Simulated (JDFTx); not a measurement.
CdTe:

```
Te Cd
1.0
     0.00000    3.20500    3.20500
     3.20500    0.00000    3.20500
     3.20500    3.20500    0.00000
Te Cd
1 1
Cartesian
  4.8075 4.8075 4.8075
  0.0000 0.0000 0.0000
```

Base run:

| Quantity | Value |
| --- | --- |
| Program | JDFTx 1.7.0 (patched build) |
| Functional | PBEsol |
| Potentials or basis | PseudoDojo-SR-PBEsol-0.4.1-standard |
| Cutoff | 1388 eV |
| Density cutoff | 11102 eV |
| k mesh | 7 × 7 × 7 |
| Occupations | fermi-dirac, width 0.05 eV |
| Spin | no spin polarisation |

Its results: band gap on the k mesh 0.76 eV, direct.

Question: The run is repeated on the same cell with these changes: functional from PBEsol to LDA; potentials or basis from PseudoDojo-SR-PBEsol-0.4.1-standard to PseudoDojo-SR-LDA-0.4.1-standard. What comes out?

Answer: Band gap on the k mesh 0.61 eV, direct.

Caveats: spin-orbit coupling is left out, which moves the levels of the heavy elements; an odd mesh through Γ misses points on the zone boundary, where band edges often lie.

Not every run made on this cell is shown here.

Wall time of the runs with 2 atoms in the input: PBEsol single point, 2.2 min on one thread of Intel Xeon Platinum 8488C (Sapphire Rapids); LDA single point, 3.2 min on one thread of Arm Neoverse V1. Launch command: `jdftx -c 1 -i CdTe.in -o CdTe.out`. This isn't a like-for-like benchmark. The hosts were shared with other jobs.
